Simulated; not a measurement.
Runs of the program on NbC (Niobocarbide). It takes space group Fm-3m (No. 225, cubic). The conventional cell has a = 4.469 Å, b = 4.469 Å, c = 4.469 Å, α = 90.00°, β = 90.00°, γ = 90.00°. Nb (site symmetry m-3m) is surrounded by 6 C at 2.23 Å. Around C (site symmetry m-3m) lie 6 Nb at 2.23 Å.

| task | level | potentials or basis | spin | cell | k mesh | cutoff (eV) | smearing | basis error allowed | gap on the mesh (eV) | pressure (GPa) | relaxed volume (Å³/atom) |
| --- | --- | --- | --- | --- | --- | --- | --- | --- | --- | --- | --- |
| single point | PBE | all-electron LAPW, scalar-relativistic | off | as given | 10 × 10 × 10 | 288 | gaussian 0.016 eV | 0.001 eV/atom | none | (a) | - |
| elastic constants | PBE | all-electron LAPW, scalar-relativistic | off | as given | 7 × 7 × 7 | 306 | fermi-dirac 0.05 eV | 0.001 eV/atom | none | 3.3 | - |
| phonons | PBE | all-electron LAPW, scalar-relativistic | off | as given | 7 × 7 × 7 | 306 | fermi-dirac 0.05 eV | 0.001 eV/atom | none | - | - |
| band structure | PBEsol | all-electron LAPW, relativistic spinors | SOC, no magnetisation | as given | 7 × 7 × 7 | 291 | fermi-dirac 0.05 eV | 0.001 eV/atom | - | -4.1 | - |
| single point | PBE | all-electron LAPW, scalar-relativistic | off | as given | 7 × 7 × 7 | 245 | fermi-dirac 0.02 eV | 0.004 eV/atom | none | 3.3 | - |
| relaxation of cell and atoms | PBE | all-electron LAPW, scalar-relativistic | off | relaxed | 10 × 10 × 10 | - | fermi-dirac 0.05 eV | 0.001 eV/atom | - | 0.0 | (b) |
| relaxation of cell and atoms | RPBE+D4 | all-electron LAPW, scalar-relativistic | off | relaxed | 10 × 10 × 10 | - | fermi-dirac 0.05 eV | 0.001 eV/atom | - | 0.0 | 11.01 |
| elastic constants | LDA | all-electron LAPW, scalar-relativistic | off | as given | 7 × 7 × 7 | 306 | fermi-dirac 0.05 eV | 0.001 eV/atom | none | -8.9 | - |

Q: Estimate the missing entries.

A: (a) 3.1; (b) 11.27.

Caveats: the k mesh is thin for a metal, which can move the energy by tens of meV per atom (some runs); a metal's response needs a denser mesh (some runs); the cell is more than 3 GPa from zero pressure, which shifts response properties (some runs); elastic constants of metals need much finer meshes, so these are rough (some runs).

A k mesh can miss the band edges, and rows without SOC leave out spin-orbit coupling on Nb.

A gap of «none» marks a metal or a gap under the smearing width.

The runs don't all hold the same shells in valence.

Wall-clock times: PBE single point (2 runs, 2 atoms), 3.5 to 7.6 s each; PBE cell relaxation (2 atoms), 20 s; PBE phonon run, 23 s; RPBE+D4 cell relaxation (2 atoms), 24 s; LDA elastic-constant run (2 atoms), 37 s; PBE elastic-constant run (2 atoms), 38 s; PBEsol band structure with spin-orbit coupling (2 atoms), 74 s. They ran on one thread of Arm Neoverse V1. Launch command: `dft run input.yaml --threads 1 --pin off --max-ram 3072MiB --backend cpu --events-out ev --progress --plain --runs-dir out`. This isn't a like-for-like benchmark. The hosts were shared with other jobs. The program was a development build.
